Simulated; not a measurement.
# YN: what symmetry allows forces and stress to be

```xyz
2
Lattice="0.0000 2.4526 2.4526 2.4526 0.0000 2.4526 2.6644 2.6644 -0.2118" Properties=species:S:1:pos:R:3 pbc="T T T"
Y     0.0362    0.0362   -0.0362
N     3.8015    3.8015    3.5563
```

The calculation used an electronic-structure code, DFT r2SCAN, scalar-relativistic, plane waves, PAW.

Plane waves to 500 eV, a k mesh through Γ of 10×10×10 on the computed 2-atom cell and Gaussian smearing (0.02 eV); no spin polarisation.

This distorted cell has space group R3m, with 6 operations.

Q: Without a calculation: in which directions can each atom feel a force?

A: A force must be left unchanged by every operation that keeps its atom in place, so it lies in the space that those operations leave fixed. Atoms that the group maps onto each other feel forces of one size.
```json
{"atom": "Y1", "site symmetry": "3m", "operations at the site": "6", "equivalent to atom": "1", "allowed force (Cartesian)": "along (0.58, 0.58, -0.58)"}
{"atom": "N2", "site symmetry": "3m", "operations at the site": "6", "equivalent to atom": "2", "allowed force (Cartesian)": "along (0.58, 0.58, -0.58)"}
```

That leaves 2 independent force components of 6, tied by 1 condition that the forces sum to zero, so 1 remains. A relaxation in this cell that keeps the symmetry moves the atoms in these directions alone.

Q: And the stress tensor?

A: It must be invariant under the point group, which leaves 2 independent components: xx = yy, xx = zz, yy = zz, yz = xz. Further linear relations between components hold in this frame.

Q: Do the computed values obey this?

A: Yes. Forces (eV/Å):
```
Y1  -0.060 -0.060  0.060
N2   0.060  0.060 -0.060
```

Stress (GPa, compression positive, xx yy zz yz xz xy): 11.42 11.42 11.42 5.49 5.49 -5.49. The program imposes the same operations on density, forces and stress, so this confirms the analysis and is no independent test of the calculation.

This zinc-blende form isn't the usual stable structure of the compound.

Time and hardware: the r2SCAN single point behind this (2 atoms in its input) needed 24 s of wall time on one thread (processor not recorded). Command: `dft run input.yaml --threads 1 --pin off --max-ram 2560MiB --backend cpu --events-out ev --progress --plain --runs-dir out`. The program was a development build.
